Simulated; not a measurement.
**Ga2AsP: an axial (c/a) deformation path**

The task here is to estimate one member of a computed series from the others.

Method: DFT r2SCAN, scalar-relativistic, plane waves, PAW.

## The system as given

Symmetry: R3m, No. 160, trigonal system. Conventional cell: a = 3.930 Å, b = 3.930 Å, c = 19.252 Å, α = 90.00°, β = 90.00°, γ = 120.00°. Around Ga (site symmetry 3m) lie 3 P at 2.39 Å and 1 As at 2.45 Å. Around Ga (site symmetry 3m) lie 1 P at 2.36 Å and 3 As at 2.42 Å. P (site symmetry 3m) has 4 Ga at 2.36 to 2.39 Å as nearest neighbours. Around As (site symmetry 3m) lie 4 Ga at 2.42 to 2.45 Å.

Structure file:

```cif
data_structure
_symmetry_space_group_name_H-M 'P 1'
_symmetry_Int_Tables_number 1
_cell_length_a 6.8066
_cell_length_b 6.8066
_cell_length_c 6.8066
_cell_angle_alpha 33.561
_cell_angle_beta 33.561
_cell_angle_gamma 33.561
_cell_volume 85.84
loop_
_atom_site_label
_atom_site_type_symbol
_atom_site_fract_x
_atom_site_fract_y
_atom_site_fract_z
_atom_site_occupancy
Ga1 Ga 0.99756 0.99756 0.99756 1
Ga2 Ga 0.50249 0.50249 0.50249 1
P1 P 0.62502 0.62502 0.62502 1
As1 As 0.12493 0.12493 0.12493 1
```

It goes back to an entry of the Materials Project, which need not be the stable form.

No relaxation comes first: the listed cell is the starting point.

Set-up of the first run:

At fixed volume and fractional coordinates, lengths along (0.000, 0.000, 1.000) are scaled against those across it; ρ is that ratio over its starting value.

Input file input.yaml:

```yaml
crystal:
  lattice:
    - [2.0745015624, 1.1977140354, 5.7583215899]
    - [-2.0745015624, 1.1977140354, 5.7583215899]
    - [0.0, -2.3954280709, 5.7583215899]
  atoms:
    - { symbol: Ga, position: [0.9975557, 0.9975557, 0.9975557] }
    - { symbol: Ga, position: [0.50249104, 0.50249104, 0.50249104] }
    - { symbol: P, position: [0.62501978, 0.62501978, 0.62501978] }
    - { symbol: As, position: [0.12493347, 0.12493347, 0.12493347] }
basis:
  ecutwfc: 500
kpoints:
  mp_grid: { grid: [12, 12, 12] }
hamiltonian:
  xc: r2scan
scf:
  occupations: { method: gaussian, width: 0.05 }
output:
  forces: true
  stress: true
  eigenvalues: true
```

Run with:

```
dft run input.yaml --threads 1 --pin off --max-ram 2560MiB --backend cpu --events-out ev --progress --plain --runs-dir out
```

Steps of the session up to this table: ρ = 0.850; Point ρ = 1.200; ρ = 0.920; Point ρ = 1.100; Point ρ = 0.960; ρ = 1.050.

One of the session's tables, all rows but one given; the rest of the session is left out.

The scan, with free energies counted from the undisturbed cell:

| ρ | ΔE (meV/atom) | pressure (GPa) | gap on the mesh (eV) |
| --- | --- | --- | --- |
| 0.850 | 235.6 | 4.0 | 0.48 |
| 0.920 | 58.2 | 1.0 | 0.92 |
| 0.960 | ? | ? | ? |
| 1.000 | 0.0 | 0.0 | 1.46 |
| 1.050 | 17.2 | 0.3 | 1.30 |
| 1.100 | 63.7 | 1.1 | 0.97 |
| 1.200 | 218.1 | 3.9 | 0.00 |

**Question.** Estimate the row for ρ = 0.960.

Worked estimate for «ΔE (meV/atom)». A straight line through the neighbours (0.920, 58.2) and (1.000, 0.0) gives 58.2 + (0.0 − 58.2) × (0.960 − 0.920) / (1.000 − 0.920) = 29.1; a parabola fitted to 4 rows on both sides gives 11.7.

As computed: ΔE (meV/atom): 13.6; pressure (GPa): 0.3; gap on the mesh (eV): 1.24. In «ΔE (meV/atom)» the line misses by +15.5 and the parabola by -1.9.

Where the gap reads zero, the mesh chosen for the insulator is on the coarse side.

Time and hardware: 6 of the runs behind this (r2SCAN single point; inputs of 4 atoms) took 39 to 52 s of wall time each (median 42 s), on one thread of Intel Xeon 6975P-C (Granite Rapids). The hosts were shared with other jobs. The program was a development build.
